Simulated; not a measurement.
**Field gradients of CsMgPH12O10 from run to run**

Cell of run 1: a computed structure from the Materials Project (it need not be an observed phase), atoms as given.

Space group F-43m (No. 216); a = 10.1355 Å.

```
site  Wyckoff  site symmetry       x       y       z
  Cs       4c           -43m  0.7500  0.2500  0.7500
  Mg       4a           -43m  0.0000  0.0000  0.0000
   H      48h            ..m  0.2609  0.5582  0.4418
   P       4d           -43m  0.2500  0.7500  0.2500
 O16      24f           2.mm  0.2055  0.5000  0.5000
 O17      16e            .3m  0.3391  0.6609  0.3391
```

One atom of each set is listed; the run and its k-mesh use a cell of 25 atoms with edges of 7.17, 7.17, 7.17 Å.

All runs are DFT with the program (plane waves and PAW, scalar-relativistic unless spin–orbit coupling is named, Γ-centred meshes, Fermi–Dirac smearing where given) in this cell.

Run 1: PBE, atoms as given; 420 eV, 4×4×4 k-points, smearing 0.02 eV.
Run 2: r2SCAN, atoms as given; 500 eV, 4×4×4 k-points, smearing 0.02 eV.
Run 3: PBE with spin–orbit coupling, atoms as given; 420 eV, 4×4×4 k-points, smearing 0.02 eV.

```csv
run,H V_zz (η),O16 V_zz (η),O17 V_zz (η)
1,2.69 (0.15),-12.61 (0.81),8.75 (0.00)
2,?,?,?
3,2.69 (0.15),-12.61 (0.81),8.75 (0.00)
```

V_zz in 10²¹ V/m²; 3 of the 6 sets of like atoms are followed.

**Question.** Estimate the row of run 2.

**Answer.** H: 2.59 (0.16); O16: -12.89 (0.82); O17: 8.93 (0.00). It lies nearest to run 3, from whose tensors on these sites it differs by 0.30 at most (largest principal value of the difference, on O16). Taken one at a time, the functional (r2SCAN with its higher cutoff) moves the tensors on these sites by up to 0.30 (largest principal value of the change, on O16), spin–orbit coupling by 0.00.

The lattice is static: at room temperature water may turn and average the couplings of its hydrogen. In run 2 the atoms aren't at the calculated equilibrium (largest force 0.65 eV/Å).

Time and hardware: 3 timed runs behind this (inputs of 25 atoms) took 26 s to 2.8 min of wall time each, on one thread of Intel Xeon Platinum 8259CL (Skylake/Cascade Lake). Launch command: `dft run input.yaml --threads 1 --pin off --max-ram 2560MiB --backend cpu --events-out ev --progress --plain --runs-dir out`. The hosts were shared, and the program was a development build.
